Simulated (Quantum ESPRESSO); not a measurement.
# BaSi2 (P-3m1) in Quantum ESPRESSO: phonons with LDA

Aim: the phonons of BaSi2 with LDA.

Everything below comes from runs of Quantum ESPRESSO 7.5. Logs are shortened: lines on timing, memory, paths and dates and some standing lists are left out, and cuts for length are marked.

## Step 1: The structure

It takes space group P-3m1 (No. 164, trigonal). Conventional cell: a = 4.062 Å, b = 4.062 Å, c = 5.409 Å, α = 90.00°, β = 90.00°, γ = 120.00°. Around Ba (site symmetry -3m) lie 6 Si at 3.33 Å. Around Si (site symmetry 3m) lie 3 Si at 2.45 Å.

The cell is a database's computed one.

## Step 2: Phonons, LDA

The input, pw.in:

```
&CONTROL
  calculation = 'scf'
  prefix = 'pwscf'
  outdir = './tmp'
  pseudo_dir = './pseudo'
  tprnfor = .true.
  tstress = .true.
  disk_io = 'low'
/
&SYSTEM
  ibrav = 0
  nat = 3
  ntyp = 2
  ecutwfc = 44
  nbnd = 15
  occupations = 'smearing'
  smearing = 'gaussian'
  degauss = 0.01469973
/
&ELECTRONS
  conv_thr = 6d-10
  electron_maxstep = 120
  mixing_beta = 0.5
/
ATOMIC_SPECIES
Ba   137.3270 Ba.upf
Si    28.0850 Si.upf
CELL_PARAMETERS angstrom
   4.0620253061    0.0000000000    0.0000000000
  -2.0310126531    3.5178171059    0.0000000000
   0.0000000000    0.0000000000    5.4091081100
ATOMIC_POSITIONS crystal
Ba     0.0000000000    0.0000000000    0.0000000000
Si     0.3333333333    0.6666666667    0.4357641500
Si     0.6666666667    0.3333333333    0.5642358500
K_POINTS automatic
8 8 5 0 0 0
```

The input, relax.in:

```
&CONTROL
  calculation = 'vc-relax'
  prefix = 'pwscf'
  outdir = './tmp'
  pseudo_dir = './pseudo'
  tprnfor = .true.
  tstress = .true.
  disk_io = 'low'
  nstep = 40
  forc_conv_thr = 0.0001
  etot_conv_thr = 1d-06
/
&SYSTEM
  ibrav = 0
  nat = 3
  ntyp = 2
  ecutwfc = 44
  nbnd = 15
  occupations = 'smearing'
  smearing = 'gaussian'
  degauss = 0.01469973
/
&ELECTRONS
  conv_thr = 6d-10
  electron_maxstep = 120
  mixing_beta = 0.5
/
&IONS
  ion_dynamics = 'bfgs'
/
&CELL
  cell_dynamics = 'bfgs'
  press = 0
  press_conv_thr = 0.2
/
ATOMIC_SPECIES
Ba   137.3270 Ba.upf
Si    28.0850 Si.upf
CELL_PARAMETERS angstrom
   4.0620253061    0.0000000000    0.0000000000
  -2.0310126531    3.5178171059    0.0000000000
   0.0000000000    0.0000000000    5.4091081100
ATOMIC_POSITIONS crystal
Ba     0.0000000000    0.0000000000    0.0000000000
Si     0.3333333333    0.6666666667    0.4357641500
Si     0.6666666667    0.3333333333    0.5642358500
K_POINTS automatic
8 8 5 0 0 0
```

The input, scf2.in:

```
&CONTROL
  calculation = 'scf'
  prefix = 'pwscf'
  outdir = './tmp'
  pseudo_dir = './pseudo'
  tprnfor = .true.
  tstress = .true.
  disk_io = 'low'
/
&SYSTEM
  ibrav = 0
  nat = 3
  ntyp = 2
  ecutwfc = 44
  nbnd = 15
  occupations = 'smearing'
  smearing = 'gaussian'
  degauss = 0.01469973
/
&ELECTRONS
  conv_thr = 1d-13
  electron_maxstep = 120
  mixing_beta = 0.5
  startingpot = 'file'
  startingwfc = 'file'
/
ATOMIC_SPECIES
Ba   137.3270 Ba.upf
Si    28.0850 Si.upf
CELL_PARAMETERS angstrom
   4.0061186247    0.0000000000    0.0000000000
  -2.0030593124    3.4694004995    0.0000000000
   0.0000000000    0.0000000000    5.1760966808
ATOMIC_POSITIONS crystal
Ba     0.0000000000    0.0000000000    0.0000000000
Si     0.3333333333    0.6666666667    0.4396541529
Si     0.6666666667    0.3333333333    0.5603458471
K_POINTS automatic
8 8 5 0 0 0
```

The input, ph.in:

```
phonons of BaSi2
&INPUTPH
  prefix = 'pwscf'
  outdir = './tmp'
  tr2_ph = 1d-16
  fildyn = 'dyn'
  niter_ph = 60
  alpha_mix(1) = 0.4
/
0.0000000000 0.0000000000 0.0000000000
```

The input, dynmat.in:

```
&INPUT
  fildyn = 'dyn'
  asr = 'crystal'
  filout = 'dynmat.disp'
  fileig = 'dynmat.eig'
/
```

Potentials or basis: PseudoDojo 0.4.1 SR LDA standard.

Launch:

```sh
$ OMP_NUM_THREADS=1 pw.x -in pw.in > pw.out
$ OMP_NUM_THREADS=1 pw.x -in relax.in > relax.out
$ OMP_NUM_THREADS=1 pw.x -in scf2.in > scf2.out
$ OMP_NUM_THREADS=1 ph.x -in ph.in > ph.out
$ OMP_NUM_THREADS=1 dynmat.x -in dynmat.in > dynmat.out
```

pw.out:

```text
This program is part of the open-source Quantum ESPRESSO suite
     for quantum simulation of materials; please cite
[... 9 lines left out ...]
     --------------------
     sticks:   dense  smooth     PW     G-vecs:    dense   smooth      PW
     Sum         721     721    211                20503    20503    3269

     Using Slab Decomposition

     bravais-lattice index     =            0
     lattice parameter (alat)  =       7.6761  a.u.
     unit-cell volume          =     521.6007 (a.u.)^3
     number of atoms/cell      =            3
     number of atomic types    =            2
     number of electrons       =        18.00
     number of Kohn-Sham states=           15
     kinetic-energy cutoff     =      44.0000  Ry
     charge density cutoff     =     176.0000  Ry
     scf convergence threshold =      6.0E-10
     mixing beta               =       0.5000
     number of iterations used =            8  plain     mixing
     Exchange-correlation= SLA  PW   NOGX NOGC
                           (   1   4   0   0   0   0   0)

     celldm(1)=   7.676115  celldm(2)=   0.000000  celldm(3)=   0.000000
     celldm(4)=   0.000000  celldm(5)=   0.000000  celldm(6)=   0.000000

     crystal axes: (cart. coord. in units of alat)
               a(1) = (   1.000000   0.000000   0.000000 )
               a(2) = (  -0.500000   0.866025   0.000000 )
               a(3) = (   0.000000   0.000000   1.331628 )

     reciprocal axes: (cart. coord. in units 2 pi/alat)
               b(1) = (  1.000000  0.577350 -0.000000 )
               b(2) = (  0.000000  1.154701  0.000000 )
               b(3) = (  0.000000 -0.000000  0.750960 )

     PseudoPot. # 1 for Ba read from file:
     Ba.upf
     Pseudo is Norm-conserving + core correction, Zval = 10.0
     Generated using ONCVPSP code by D. R. Hamann
     Using radial grid of 1912 points,  6 beta functions with:
                l(1) =   0
                l(2) =   0
                l(3) =   1
                l(4) =   1
                l(5) =   2
                l(6) =   2

     PseudoPot. # 2 for Si read from file:
     Si.upf
     Pseudo is Norm-conserving + core correction, Zval =  4.0
     Generated using ONCVPSP code by D. R. Hamann
     Using radial grid of 1510 points,  6 beta functions with:
                l(1) =   0
                l(2) =   0
                l(3) =   1
                l(4) =   1
                l(5) =   2
                l(6) =   2

     atomic species   valence    mass     pseudopotential
     Ba               10.00   137.32700     Ba( 1.00)
     Si                4.00    28.08500     Si( 1.00)

     12 Sym. Ops., with inversion, found

   Cartesian axes

     site n.     atom                  positions (alat units)
         1        Ba     tau(   1) = (   0.0000000   0.0000000   0.0000000  )
         2        Si     tau(   2) = (  -0.0000000   0.5773503   0.5802759  )
         3        Si     tau(   3) = (   0.5000000   0.2886751   0.7513525  )

     number of k points=    40  Gaussian smearing, width (Ry)=  0.0147
                       cart. coord. in units 2pi/alat
        k(    1) = (   0.0000000   0.0000000   0.0000000), wk =   0.0062500
        k(    2) = (   0.0000000   0.0000000   0.1501921), wk =   0.0125000
        k(    3) = (   0.0000000   0.0000000   0.3003841), wk =   0.0125000
        k(    4) = (   0.0000000   0.1443376   0.0000000), wk =   0.0375000
        k(    5) = (   0.0000000   0.1443376   0.1501921), wk =   0.0375000
        k(    6) = (   0.0000000   0.1443376   0.3003841), wk =   0.0375000
[... 32 lines left out ...]
        k(   39) = (  -0.1250000   0.5051815  -0.1501921), wk =   0.0750000
        k(   40) = (  -0.1250000   0.5051815  -0.3003841), wk =   0.0750000

     Dense  grid:    20503 G-vectors     FFT dimensions: (  36,  36,  45)

     Initial potential from superposition of free atoms

     starting charge      17.9847, renormalised to      18.0000
     Starting wfcs are   13 randomized atomic wfcs +    2 random wfcs

     Self-consistent Calculation

     iteration #  1     ecut=    44.00 Ry     beta= 0.50
     Davidson diagonalization with overlap
     ethr =  1.00E-02,  avg # of iterations =  6.5

     Threshold (ethr) on eigenvalues was too large:
     Diagonalizing with lowered threshold

     Davidson diagonalization with overlap
     ethr =  2.53E-04,  avg # of iterations =  5.1

     total energy              =     -73.47812014 Ry
     estimated scf accuracy    <       0.04520067 Ry
[... 43 lines left out ...]
     iteration #  8     ecut=    44.00 Ry     beta= 0.50
     Davidson diagonalization with overlap
     ethr =  1.81E-11,  avg # of iterations =  2.9

     End of self-consistent calculation

          k = 0.0000 0.0000 0.0000 (  2535 PWs)   bands (ev):

   -19.5079  -4.9130  -4.2757  -4.2757  -2.4247   5.4553   6.7365   6.7365
     7.2249   8.6956  10.5396  10.5396  11.6924  11.6925  11.8280
[... 53 lines left out ...]
   -19.4258  -5.0887  -4.8595  -4.4498  -0.8446   2.1679   5.5479   5.7686
     6.9340   9.0970  10.7653  11.3347  12.5395  13.0720  13.9194

          k = 0.0000-0.5774 0.0000 (  2570 PWs)   bands (ev):

   -19.4133  -5.2771  -4.6759  -4.4894  -0.1284   1.0044   5.3338   5.7398
     7.7098   8.3735   9.5477  10.5557  12.3557  14.5608  14.5915

          k = 0.0000-0.5774 0.1502 (  2576 PWs)   bands (ev):

   -19.4127  -5.2531  -4.7176  -4.4856  -0.2895   1.1713   5.6049   5.7311
     7.3631   8.0950  10.4905  11.0749  11.9187  13.9107  14.6693

          k = 0.0000-0.5774 0.3004 (  2574 PWs)   bands (ev):

   -19.4118  -5.2130  -4.7825  -4.4794  -0.5237   1.4534   5.4117   6.3871
     6.6558   8.7825  10.7320  10.8456  12.3825  14.1115  14.4420

          k = 0.1250 0.2165 0.0000 (  2566 PWs)   bands (ev):
[... 101 lines left out ...]
   -19.4258  -5.0947  -4.8545  -4.4499  -0.8127   2.0473   5.5643   5.8100
     7.4659   8.7060  10.7610  10.8537  11.7744  13.7085  13.7139

          k =-0.1250 0.3608-0.1502 (  2566 PWs)   bands (ev):

   -19.4367  -5.0005  -4.7963  -4.4943  -1.0526   2.5122   5.2076   5.8106
     8.2294   9.0377  10.0212  11.0900  11.6095  11.6282  13.5594

          k =-0.1250 0.3608-0.3004 (  2576 PWs)   bands (ev):

   -19.4356  -4.9706  -4.8951  -4.4862  -0.9656   2.5409   5.2454   5.6601
     7.8325   9.5925  10.4407  11.0549  11.7103  12.3618  13.0324

          k =-0.1250 0.5052-0.1502 (  2580 PWs)   bands (ev):

   -19.4128  -5.1829  -4.7182  -4.5755  -0.3301   1.3477   4.9263   5.8896
     7.5587   8.9288  10.1717  11.4063  11.7753  12.9043  14.7181

          k =-0.1250 0.5052-0.3004 (  2580 PWs)   bands (ev):

   -19.4118  -5.1445  -4.7855  -4.5653  -0.4904   1.4746   4.9898   6.2671
     7.2022   9.4892  10.6613  10.9295  11.8970  13.2435  13.8430

     the Fermi energy is     8.4580 ev

!    total energy              =     -73.48085367 Ry
     estimated scf accuracy    <          4.0E-10 Ry
     smearing contrib. (-TS)   =      -0.00121271 Ry
     internal energy E=F+TS    =     -73.47964096 Ry

     The total energy is F=E-TS. E is the sum of the following terms:
     one-electron contribution =       1.64725149 Ry
     hartree contribution      =       6.65751147 Ry
     xc contribution           =     -19.52633398 Ry
     ewald contribution        =     -62.25806994 Ry

     convergence has been achieved in   8 iterations

     Forces acting on atoms (cartesian axes, Ry/au):

     atom    1 type  1   force =     0.00000000    0.00000000    0.00000000
     atom    2 type  2   force =     0.00000000    0.00000000   -0.00106636
     atom    3 type  2   force =     0.00000000    0.00000000    0.00106636

     Total force =     0.001508     Total SCF correction =     0.000005

     Computing stress (Cartesian axis) and pressure

          total   stress  (Ry/bohr**3)                   (kbar)     P=      -34.76
  -0.00021798  -0.00000000   0.00000000          -32.07       -0.00        0.00
  -0.00000000  -0.00021798   0.00000000           -0.00      -32.07        0.00
  -0.00000000  -0.00000000  -0.00027294           -0.00       -0.00      -40.15

=------------------------------------------------------------------------------=
   JOB DONE.
=------------------------------------------------------------------------------=
```

Wall time 15 min (1 thread of Arm Neoverse N1, shared host); peak memory 0.07 GiB.

Results:

```yaml
Free_energy: -999.8228 eV
Relaxed_volume: 23.98 Å³/atom
Relaxed_cell: a = 4.006 Å, b = 4.006 Å, c = 5.176 Å, α = 90.00°, β = 90.00°, γ = 120.00°
Space_group_after_relaxing_to_0.05_Å: P-3m1 (No. 164)
Pressure_after_relaxing: 0.0 GPa
Band_gap_on_the_k_mesh: none (metal or under the smearing width)
Highest_phonon_frequency_at_Γ: 420 cm⁻¹
```

Step by step:
| step | energy change (eV) | largest force (eV/Å) | pressure (GPa) | volume (Å³) |
| --- | --- | --- | --- | --- |
| 1 | 0.0000 | 0.0274 | -3.48 | 77.29 |
| 2 | -0.0265 | 0.0076 | -2.65 | 75.93 |
| 3 | -0.0512 | 0.0230 | -1.35 | 74.05 |
| 4 | -0.0605 | 0.0573 | 0.23 | 72.02 |
| 5 | -0.0613 | 0.0535 | 0.14 | 72.10 |
| 6 | -0.0621 | 0.0504 | 0.11 | 72.11 |
| 7 | -0.0630 | 0.0463 | 0.08 | 72.09 |
| 8 | -0.0640 | 0.0399 | 0.04 | 72.06 |
| 9 | -0.0647 | 0.0298 | 0.00 | 72.00 |
| 10 | -0.0648 | 0.0250 | -0.02 | 71.99 |
| 11 | -0.0648 | 0.0186 | -0.02 | 71.98 |
| 12 | -0.0649 | 0.0075 | -0.02 | 71.96 |
| 13 | -0.0649 | 0.0003 | -0.01 | 71.94 |
| 14 | -0.0649 | 0.0006 | 0.00 | 71.94 |

Final structure:
```
Ba Si
1.0
     4.00612    0.00000    0.00000
    -2.00306    3.46940    0.00000
     0.00000    0.00000    5.17610
Ba Si
1 2
Direct
  0.00000 0.00000 0.00000
  0.33333 0.66667 0.43965
  0.66667 0.33333 0.56035
```

Levels at points of the mesh, in eV from the Fermi level:
```csv
k point,band 7,band 8,band 9,band 10,band 11,band 12
"(0.00, 0.00, 0.00)",-1.91,-1.91,-1.10,0.31,2.06,2.06
"(0.00, -0.50, 0.00)",-3.19,-2.86,-0.95,0.10,1.45,2.17
```

Phonon frequencies in cm⁻¹ (negative: imaginary):
```
              q point                    frequencies
(0.000, 0.000, 0.000)  1 2 2 147 147 176 197 420 420
```

Optical modes at Γ, degenerate ones joined:
| cm⁻¹ | components | symmetry | active in |
| --- | --- | --- | --- |
| 147 | 2 | Eu | IR |
| 176 | 1 | A2u | IR |
| 197 | 1 | A1g | Raman |
| 420 | 2 | Eg | Raman |

Caveat: the mesh is thin for the phonons of a metal; this release of the barium file is off.
